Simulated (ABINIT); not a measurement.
Here is an ABINIT 10.8.3 (patched build) calculation.

Contents of run.abi:

```
# Datasets: ground state, then fixed potential
ndtset 2

# Pseudopotentials
pp_dirpath "./"
pseudos "Ta.upf, C.upf"

# Structure
acell 3*1.0 Angstrom
rprim
     0.0000000000     2.2230000000     2.2230000000
     2.2230000000     0.0000000000     2.2230000000
     2.2230000000     2.2230000000     0.0000000000
ntypat 2
znucl 73 6
natom 2
typat 1 2
xred
     0.0000000000     0.0000000000     0.0000000000
     0.5000000000     0.5000000000     0.5000000000

# Plane-wave basis
ecut 41.0

# Exchange and correlation
ixc 11

# Bands and occupations
occopt 3
tsmear 0.05 eV

# SCF cycle
nstep 100

# Output
iomode 3
prtwf 0
prteig 0
prtebands 0
enunit 1
prtden1 1

# Dataset 1
kptopt1 1
ngkpt1 10 10 10
nshiftk1 1
shiftk1 0.0 0.0 0.0
nband1 13
tolvrs1 1.0e-10

# Dataset 2: bands along G-X-W-K-G-L-U-W-L-K
iscf2 -2
getden2 1
nband2 17
nbdbuf2 2
tolwfr2 1.0e-12
kptopt2 -9
ndivsm2 8
prteig2 1
prtvol2 -3
kptbounds2
     0.0000000000     0.0000000000     0.0000000000
     0.5000000000     0.0000000000     0.5000000000
     0.5000000000     0.2500000000     0.7500000000
     0.3750000000     0.3750000000     0.7500000000
     0.0000000000     0.0000000000     0.0000000000
     0.5000000000     0.5000000000     0.5000000000
     0.6250000000     0.2500000000     0.6250000000
     0.5000000000     0.2500000000     0.7500000000
     0.5000000000     0.5000000000     0.5000000000
     0.3750000000     0.3750000000     0.7500000000
```

Potentials or basis: PseudoDojo NC SR PBE v0.5 standard.

Launch:

```sh
$ abinit run.abi > log 2>&1
```

Estimate the band gap on the k mesh.

none (metal or under the smearing width).

Predict the pressure.

6.4 GPa.

Levels at the corners of the path, in eV from the Fermi level:
| point | band 6 | band 7 | band 8 | band 9 | band 10 | band 11 |
| --- | --- | --- | --- | --- | --- | --- |
| Γ | -1.29 | -1.29 | -1.29 | -0.48 | -0.48 | -0.48 |
| X | -4.59 | -4.52 | -1.75 | -1.75 | 2.70 | 4.20 |
| W | -5.29 | -4.97 | -4.97 | 1.66 | 1.66 | 4.21 |
| K | -5.88 | -4.87 | -3.82 | -0.58 | 3.24 | 4.07 |
| Γ | -1.29 | -1.29 | -1.29 | -0.48 | -0.48 | -0.48 |
| L | -8.73 | -5.48 | -5.48 | 2.80 | 2.80 | 3.78 |
| U | -5.88 | -4.87 | -3.82 | -0.58 | 3.24 | 4.07 |
| W | -5.29 | -4.97 | -4.97 | 1.66 | 1.66 | 4.21 |
| L | -8.73 | -5.48 | -5.48 | 2.80 | 2.80 | 3.78 |
| K | -5.88 | -4.87 | -3.82 | -0.58 | 3.24 | 4.07 |

Caveat: spin-orbit coupling is left out, which moves the levels of the heavy elements.

The PBE band structure behind this (2 atoms in its input) took 1.9 min (wall time) on one thread of Arm Neoverse V1. The host was shared with other jobs.
